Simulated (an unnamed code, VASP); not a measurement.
# Ti24O47 (V_O hop (2.5 A)) in two plane-wave programs, part 3 of 3

One calculation is typed for both programs; each brings its own data sets. How far apart do they land? The unnamed-code run is a path of several images between two structures; VASP solves one of them, and the two are compared there.

VASP 6.6.1 and the unnamed code.

So far. Step 6 (VASP: single point, PBEsol, pair 2): The run ends at a pressure of -1.24 GPa, with forces up to 0.14 eV/Å.

### 9. VASP: single point, PBEsol, pair 3

Level of this step: PBEsol, no spin polarisation; plane waves and PAW (Ti_sv, O) (VASP).

The same cell, functional and mesh now go to VASP, with its own data sets.

Input file INCAR:

```
SYSTEM = Ti24O47
PREC = Accurate
ENCUT = 520
EDIFF = 1E-06
NELM = 120
ISMEAR = 0
SIGMA = 0.01
LREAL = Auto
ALGO = Normal
GGA = PS
NELECT = 568
NBANDS = 333
LASPH = .TRUE.
LORBIT = 11
LWAVE = .FALSE.
LCHARG = .FALSE.
ISIF = 2
ISYM = 0
GGA_COMPAT = .FALSE.
EFERMI = MIDGAP
```

Input file POSCAR:

```
Ti24O47
1.0
    7.5375864195      3.7687932097      0.0000000000
   -7.5375864195      7.5375864195      0.0000000000
    0.0000000000      0.0000000000      9.5583074700
Ti O
24 47
Direct
    0.9992941153      0.9995753725      0.9970586843
    0.0109962697      0.2449803200      0.5023770176
    0.3357831706      0.0806436746      0.5046468755
    0.3326460921      0.3310970552      0.9958107646
    0.6660344201      0.1659130563      0.9984991067
    0.6874987622      0.4061746245      0.5158065919
    0.1797691274      0.1600143954      0.2420590682
    0.1668838357      0.4163651544      0.7515321120
    0.5028043624      0.9986384678      0.2476319168
    0.4976216246      0.2473523879      0.7521694633
    0.8321605420      0.0828430966      0.7495507989
    0.8591572474      0.3197039299      0.2408637729
    0.9991801089      0.4998174204      0.9978387387
    0.9866326795      0.7560728792      0.5073045636
    0.3070120687      0.5961880567      0.5085527972
    0.3339220974      0.8333742815      0.9997926411
    0.6684332428      0.6687879983      0.9971635146
    0.6633982978      0.9172428169      0.5017849672
    0.1551984859      0.6709611961      0.2469457074
    0.1667188845      0.9165951295      0.7523406233
    0.4788708833      0.5099340097      0.2334566038
    0.5000155828      0.7502730121      0.7509202882
    0.8334425615      0.5850537676      0.7534756569
    0.8305847944      0.8353877908      0.2447386221
    0.1711904308      0.1663900879      0.4560803274
    0.1658780318      0.4156314536      0.9565242621
    0.4956214265      0.9942673073      0.4581998449
    0.5013120190      0.2500936721      0.9576563663
    0.8332269311      0.0833017315      0.9571834793
    0.8391067973      0.3348912848      0.4416787191
    0.0028742180      0.9985544002      0.2049948703
    0.0000637693      0.2507113765      0.7028794607
    0.3326187624      0.0819324161      0.7091171760
    0.3320605820      0.3330400733      0.2001085449
    0.6641094007      0.1725186190      0.2081012780
    0.6668551957      0.4157210932      0.7143166320
    0.1710986243      0.1630420666      0.0389875510
    0.1737834802      0.4163762543      0.5403153243
    0.5000672351      0.9998813944      0.0441266408
    0.5059923855      0.2454735814      0.5474625101
    0.8320337994      0.0850217339      0.5407292051
    0.8377327943      0.3314183340      0.0397751381
    0.0007396709      0.0021195556      0.7917737553
    0.0095701722      0.2437117000      0.2854055499
    0.3383144849      0.0825032885      0.2935822068
    0.3318622869      0.3318415906      0.7896122848
    0.6667210236      0.1652131417      0.7927985183
    0.5829967873      0.4577622696      0.3746447801
    0.1566345778      0.6721350025      0.4638892413
    0.1652911950      0.9139767405      0.9575765405
    0.4993581664      0.7509217166      0.9565901734
    0.8341760413      0.5842441804      0.9597516118
    0.8279424809      0.8335022181      0.4558002569
    0.9925932966      0.4995761407      0.2090057268
    0.9951301830      0.7530533008      0.7103924017
    0.3282456561      0.5848426479      0.7096792001
    0.3341680647      0.8309524187      0.2086119333
    0.6604087466      0.6703753322      0.2019264400
    0.6660001917      0.9163536729      0.7052526842
    0.1660484666      0.6654449299      0.0464127149
    0.1633986352      0.9173775196      0.5443512898
    0.4989550311      0.5005250297      0.0349570257
    0.5021296990      0.7433262703      0.5413314037
    0.8343199423      0.5830115135      0.5492264207
    0.8334126669      0.8342539176      0.0402555579
    0.0000649191      0.5003879390      0.7927917180
    0.9950512895      0.7495759720      0.2932672975
    0.3273466062      0.5811752051      0.3076281035
    0.3330564799      0.8330187743      0.7921859622
    0.6649693577      0.6662379335      0.7916945572
    0.6705427598      0.9216186208      0.2911551034
```

Input file KPOINTS:

```
Points of the shifted mesh
1
Reciprocal
 0.2500000000  0.2500000000  0.2500000000 1
```

Potentials, in the order of the species: Ti_sv and O (PBE family, release 64).

Command:

```console
$ export OMP_NUM_THREADS=3
$ mpirun -np 1 vasp_std
```

Output:

```text
[... set-up lines as in an earlier step ...]
 entering main loop
       N       E                     dE             d eps       ncg     rms          rms(c)
DAV:   1     0.986563574068E+04    0.98656E+04   -0.27504E+05   666   0.201E+03
DAV:   2     0.152894158079E+04   -0.83367E+04   -0.80155E+04   666   0.644E+02
DAV:   3    -0.625443861514E+03   -0.21544E+04   -0.20914E+04   794   0.281E+02
DAV:   4    -0.847958935170E+03   -0.22252E+03   -0.22178E+03   916   0.970E+01
DAV:   5    -0.866792003845E+03   -0.18833E+02   -0.18824E+02  1060   0.235E+01BRMIX: very serious problems
 the old and the new charge density differ
 old charge density:   570.00000 new  568.00000
    0.114E+02
DAV:   6    -0.679546748171E+03    0.18725E+03   -0.13083E+03   935   0.106E+02    0.444E+01
DAV:   7    -0.677286399520E+03    0.22603E+01   -0.19163E+02   940   0.312E+01    0.270E+01
DAV:   8    -0.677408642623E+03   -0.12224E+00   -0.34377E+01   924   0.176E+01    0.112E+01
DAV:   9    -0.676330641005E+03    0.10780E+01   -0.16384E+01   956   0.117E+01    0.455E+00
[...]
DAV:  18    -0.676323348995E+03   -0.52183E-05   -0.36407E-05   876   0.149E-02    0.648E-03
DAV:  19    -0.676323350046E+03   -0.10509E-05   -0.69787E-06   756   0.781E-03    0.445E-03
DAV:  20    -0.676323350657E+03   -0.61104E-06   -0.19479E-06   508   0.422E-03
   1 F= -.67632335E+03 E0= -.67632335E+03  d E =0.000000E+00
```

Parts of OUTCAR (step 9):

```text
 POSITION                                       TOTAL-FORCE (eV/Angst)
 -----------------------------------------------------------------------------------
     -0.00212     11.30052      9.53019        -0.009873     -0.000432      0.000019
     -1.76367      1.88800      4.80187        -0.052655      0.009101     -0.009081
      1.92314      1.87336      4.82357        -0.024571      0.012724     -0.021574
      0.01168      3.74935      9.51827        -0.005675      0.008554      0.008198
      3.76971      3.76073      9.54396         0.000541      0.003670     -0.006680
      2.12050      5.65262      4.93024        -0.021053     -0.013430      0.025505
      0.14890      1.88364      2.31367        -0.009835      0.012326      0.013946
     -1.88049      3.76734      7.18338        -0.003036     -0.004664      0.000449
     -3.73739      9.42229      2.36694        -0.007530      0.003813      0.012748
      1.88643      3.73987      7.18947         0.000717      0.012548     -0.000826
      5.64805      3.76068      7.16444         0.002504      0.006750      0.009478
      4.06618      5.64778      2.30225        -0.083678      0.001902     -0.015424
      3.76399      7.53312      9.53765         0.000315     -0.003146      0.003434
      1.73786      9.41738      4.84897         0.026067     -0.009570     -0.029976
[...]
-----------------------------------------------------------------------------------
    total drift:                                0.001055     -0.006525      0.008547

  FREE ENERGIE OF THE ION-ELECTRON SYSTEM (eV)
  ---------------------------------------------------
  free  energy   TOTEN  =      -676.3233506573 eV

  energy  without entropy=     -676.3233506573  energy(sigma->0) =     -676.32335066

[... 1 part as in an earlier step ...]
```

The run ends at a pressure of -0.88 GPa, with forces up to 0.090 eV/Å.

### 10. Differences

The largest component of a force difference here is 98 meV/Å. The cell carries a charge of +2 e against a uniform background, so its pressure also hangs on how the neutralising background is counted, and in a defect's cell a gap may be the spacing between its levels.

### 11. Outcome

```yaml
r_m_s_force_difference_single_point_pbesol_pair_1: 19 meV/Å
r_m_s_force_difference_single_point_pbesol_pair_2: 20 meV/Å
r_m_s_force_difference_single_point_pbesol_pair_3: 19 meV/Å
```

The r.m.s. force difference is 20 meV/Å (single point, PBEsol, pair 2), beyond the 12 meV/Å picked in this series as the mark of a large difference. What causes the difference of the single point, PBEsol, pair 1 pair stays open here. What causes the difference of the single point, PBEsol, pair 2 pair stays open here. What causes the difference of the single point, PBEsol, pair 3 pair stays open here. 2 further pairs of this series are not shown here. How closely two codes agree says nothing of how well the functional describes the real material.

[Lines on the potential files, build, host, timing and source positions are cut from VASP's logs without a mark.]

[Logs are printed without paths, hosts, clocks, repeated set-up lines and the standing remarks that a program may print on its own settings, such as how far it seeks lower states.]

[Hosts, paths, dates, database ids (printed as entryN), source tags and the programs' standing remarks are cut or masked in the printed files.]

[VASP runs that did not converge can be left out without a line of their own.]
